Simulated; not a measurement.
The system is NiO2.

```xyz
3
Lattice="2.4377 -1.4070 0.0000 2.4377 1.4070 0.0000 -1.6073 0.0000 4.5253" Properties=species:S:1:pos:R:3 pbc="T T T"
Ni    0.0000    0.0000    0.0000
O     0.0413    0.0000    3.4800
O     3.2268    0.0000    1.0453
```

Base run:

```yaml
Program: an electronic-structure code
Functional: r2SCAN
Potentials_or_basis: all-electron LAPW, scalar-relativistic
Cutoff: 417 eV (chosen from the basis error)
Basis_error_allowed: 0.002 eV/atom
k_mesh: 11 × 11 × 6
Occupations: fermi-dirac, width 0.05 eV
Spin: collinear spin, ferromagnetic start
Starting_moments: "[1.0, 0.0, 0.0] μB"
```

Its results: band gap on the k mesh 1.14 eV, indirect (least direct gap 1.30 eV); pressure -18.4 GPa; net moment 0.00 μB per cell; largest force 2.221 eV/Å.

Task: The run is repeated on the same cell with these changes: functional from r2SCAN to PBEsol. What comes out?

Result: Band gap on the k mesh 0.68 eV, indirect (least direct gap 0.83 eV); pressure -17.4 GPa; net moment 0.00 μB per cell; largest force 2.122 eV/Å.

r2SCAN gives the wider gap, since meta-GGAs in the generalised Kohn-Sham scheme recover part of the derivative discontinuity.

Caveats: forces of over 1 eV/Å show positions far from the minimum, so gaps and moduli don't describe the material at rest; the starting moments weren't kept.

A k mesh can miss the band edges.

Wall time of the runs with 3 atoms in the input: PBEsol band structure, 49 s; r2SCAN band structure, 70 s. They ran on 4 threads of Arm Neoverse V1. Launch command: `dft run input.yaml --threads 4 --pin off --max-ram 12288MiB --backend cpu --events-out ev --progress --plain --runs-dir out`. The times give a sense of scale, and aren't a controlled comparison. The hosts were shared, so the times are rough. The program was a development build.
